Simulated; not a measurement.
## Li: the change of pressure with volume scale

Results calculated with an electronic-structure code, not measured. Periodic Kohn-Sham DFT of a crystal at fixed atoms, scaled to volume_scale times the given cell; pressure positive in compression, energy less spherical unpolarised free atoms, largest_vzz the field gradient of largest size among the nuclei.

The cell before it is scaled or strained (space group Fm-3m, No. 225):
```
Li
1.0
      0.0000     2.2020     2.2020
      2.2020     0.0000     2.2020
      2.2020     2.2020     0.0000
Li
1
Direct
  0.00000 0.00000 0.00000
```

Settings of every row: method all-electron PAW; functional PBE; relativity scalar; k mesh 13x13x13; filling fermi-dirac; smearing width 0.08 eV; nucleus gaussian.

Atom start moment: 0 on all atoms.

```
row  volume scale  V (Å³/atom)  pressure (GPa)
  1          0.94       20.073           0.124
  2          0.95       20.286               ?
  3          0.96         20.5          -0.165
  4          0.98       20.927          -0.428
  5          0.99       21.141          -0.551
  6             1       21.354          -0.668
  7          1.01       21.568           -0.78
  8          1.02       21.781          -0.888
  9          1.04       22.208          -1.089
 10          1.05       22.422          -1.183
 11          1.06       22.635          -1.273
```

Question: what pressure should row 2 give?

Worked fit of pressure. Take u = (V_r/V)^(2/3) − 1 with V_r = 21.461 Å³ an atom, which is twice the finite (Eulerian) strain; such expansions in the strain, on which the Birch-Murnaghan equation of state is built, carry the rest volume and the bulk modulus. The shown rows have u = 0.04558, 0.03101, 0.01694, 0.01007, 0.00334, -0.00331, -0.00982, -0.02255, -0.02878, -0.03488. Least squares give pressure = −0.725 + 16.917 × u + 35.77 × u² + 37 × u³ GPa; a parabola predicts inner rows, each left out in turn, worse (root mean square 0.00061 against 0.00037 GPa). The rows lie off it by 0.000, 0.000, 0.000, 0.000, 0.000, 0.001, 0.000, 0.000, 0.000, 0.000. The pressure vanishes at u = 0.0394, or V = 20.25 Å³ an atom, and there the bulk modulus at fixed shape and fractions is B = −V dP/dV = (2/3)(1 + u) dP/du = 13.8 GPa. The withheld row has u = 0.03825, so the fit gives −0.725 + 16.917 × (0.03825) + 35.77 × (0.03825)² + 37 × (0.03825)³ = -0.024 GPa.

The calculation gave -0.024 GPa. The fit meets it to the printed digit.

Run times: 11 timed runs behind this took 0.92 to 1.5 s of wall time each (median 0.94 s), on one thread of Arm Neoverse V2. Launch command: `dft run input.yaml --threads 1 --pin off --max-ram 3072MiB --backend cpu --events-out ev --progress --plain --runs-dir out`. The hosts were shared, so the times are rough. The program was a development build.
